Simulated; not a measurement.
**RbAu: how the settings move a single-point run**

How sensitive is a single-point run of RbAu to its settings? A reference run comes first, then three runs with altered input.

Method: reference: DFT, r2SCAN, all-electron LAPW, scalar-relativistic; levels and slopes on a fine mesh, independent-particle optical spectra.

### Step 1. The starting structure

The structure is cubic, space group Pm-3m (No. 221). The conventional cell has a = 4.098 Å, b = 4.098 Å, c = 4.098 Å, α = 90.00°, β = 90.00°, γ = 90.00°. Around Rb (site symmetry m-3m) lie 8 Au at 3.55 Å. Au (site symmetry m-3m) is surrounded by 8 Rb at 3.55 Å.

Structure file:

```xyz
2
Lattice="4.0980 0.0000 0.0000 0.0000 4.0980 0.0000 0.0000 0.0000 4.0980" Properties=species:S:1:pos:R:3 pbc="T T T"
Rb    2.0490    2.0490    2.0490
Au    0.0000    0.0000    0.0000
```

### Step 2. The reference run

input.yaml

```yaml
crystal:
  lattice:
    - [4.098, 0.0, 0.0]
    - [0.0, 4.098, 0.0]
    - [0.0, 0.0, 4.098]
  atoms:
    - { symbol: Rb, position: [0.5, 0.5, 0.5] }
    - { symbol: Au, position: [0.0, 0.0, 0.0] }
kpoints:
  mp_grid: { grid: [6, 6, 6] }
scf:
  occupations: { method: fixed }
hamiltonian:
  xc: r2scan
  pseudopotentials: { kind: all_electron, lapw: { basis_error: 0.001 } }
output:
  forces: true
  stress: true
  eigenvalues: true
  eigenstates:
    nscf_kmesh: { grid: [10, 10, 10] }
    de_dk: true
    e_range: [-9, 10.5332828122]
  optics:
    e_range: [0, 25]
    de: 0.2
    sigma: 0.25
    bands: { spectra_wanted_up_to: 25 }
    nscf_kmesh: { grid: [10, 10, 10] }
checkpoint:
  write: ck
  write_wavefunctions: false
```

Started as:

```console
> dft run input.yaml --threads 1 --pin off --max-ram 3072MiB --backend cpu --events-out ev --progress --plain --runs-dir out
```

### Step 3. Changed: occupations.method tetrahedron_uncorrected

input.yaml: that of step 2 with these lines changed.

```diff
@@ -11,3 +11,3 @@
 scf:
-  occupations: { method: fixed }
+  occupations: { method: tetrahedron_uncorrected }
 hamiltonian:
```

### Step 4. Variant: mp_grid.shift [0.5, 0.5, 0.5], occupations.method tetrahedron_uncorrected, mixing.algorithm msr1, mixing.beta 0.3

input.yaml: that of step 2 with these lines changed.

```diff
@@ -9,5 +9,6 @@
 kpoints:
-  mp_grid: { grid: [6, 6, 6] }
+  mp_grid: { grid: [6, 6, 6], shift: [0.5, 0.5, 0.5] }
 scf:
-  occupations: { method: fixed }
+  occupations: { method: tetrahedron_uncorrected }
+  mixing: { algorithm: msr1, beta: 0.3 }
 hamiltonian:
```

### Step 5. Changing settings: mixing.algorithm broyden, mixing.beta 0.05, dispersion d3bjatm

input.yaml: that of step 2 with these lines changed.

```diff
@@ -12,2 +12,3 @@
   occupations: { method: fixed }
+  mixing: { algorithm: broyden, beta: 0.05 }
 hamiltonian:
@@ -15,2 +16,3 @@
   pseudopotentials: { kind: all_electron, lapw: { basis_error: 0.001 } }
+  dispersion: d3bjatm
 output:
```

What does the calculation give? Wanted: for each run, ending; energy change; pressure; gap; force.

The runs gave:

| run | ending | energy change | pressure (GPa) | gap (eV) | force (eV/Å) | cycles | time |
| --- | --- | --- | --- | --- | --- | --- | --- |
| reference | converged | 0 | 0.0 | 0.54 | 0.00 | - | 71 s |
| 1: occupations.method tetrahedron_uncorrected | converged | 0.0 meV/atom (σ→0) | 0.0 | 0.54 | 0.00 | 13 | 71 s |
| 2: mp_grid.shift [0.5, 0.5, 0.5], occupations.method tetrahedron_uncorrected, mixing.algorithm msr1, mixing.beta 0.3 | converged | -2.5 meV/atom (σ→0) | 0.0 | 1.78 | 0.00 | 12 | 71 s |
| 3: mixing.algorithm broyden, mixing.beta 0.05, dispersion d3bjatm | converged | -122.8 meV/atom (offset of the dispersion model) | -0.5 | 0.54 | 0.00 | 23 | 82 s |

Residual by cycle in the longest SCF loop of each run; runs are numbered as in the table. The quantity is the density residual dr2, in eV.

| cycle | reference | run 1 | run 2 | run 3 |
| --- | --- | --- | --- | --- |
| 1 | 0.136 | 0.136 | 0.134 | 0.136 |
| 3 | 0.0093 | 0.0093 | 0.0132 | 0.0664 |
| 5 | 1.2e-4 | 1.2e-4 | 1.2e-4 | 0.0145 |
| 7 | 2.7e-6 | 2.7e-6 | 3.4e-6 | 4.4e-4 |
| 9 | 4.5e-9 | 4.5e-9 | 5.2e-9 | 4.0e-5 |
| 11 | 1.2e-10 | 1.2e-10 | 7.2e-11 | 5.0e-6 |
| 13 | 2.2e-13 | 2.2e-13 | - | 6.7e-8 |
| 15 | - | - | - | 2.5e-9 |
| 17 | - | - | - | 3.7e-10 |
| 19 | - | - | - | 1.7e-11 |
| 21 | - | - | - | 1.2e-11 |
| 23 | - | - | - | 2.0e-12 |

Of the converged runs whose energies compare with the reference's, «mp_grid.shift [0.5, 0.5, 0.5], occupations.method tetrahedron_uncorrected, mixing.algorithm msr1, mixing.beta 0.3» moves the energy most (-2.5 meV/atom). The pressure spans -0.5 to 0.0 GPa over the reference and the converged variants. The gap spans 0.54 to 1.78 eV over the reference and the converged variants (gaps read on unlike meshes, which can miss the band edges). The gap of the reference lacks spin-orbit coupling, though the cell holds Au.

The gaps are Kohn-Sham values of a semilocal functional, not quasiparticle or optical gaps. Such gaps usually fall short of the measured ones.

Timing: 4 timed runs behind this (inputs of 2 atoms) needed 71 to 82 s of wall time each, on one thread of Arm Neoverse V2. Among them: r2SCAN band structure, 71 s. The hosts were shared with other jobs. The program was a development build.
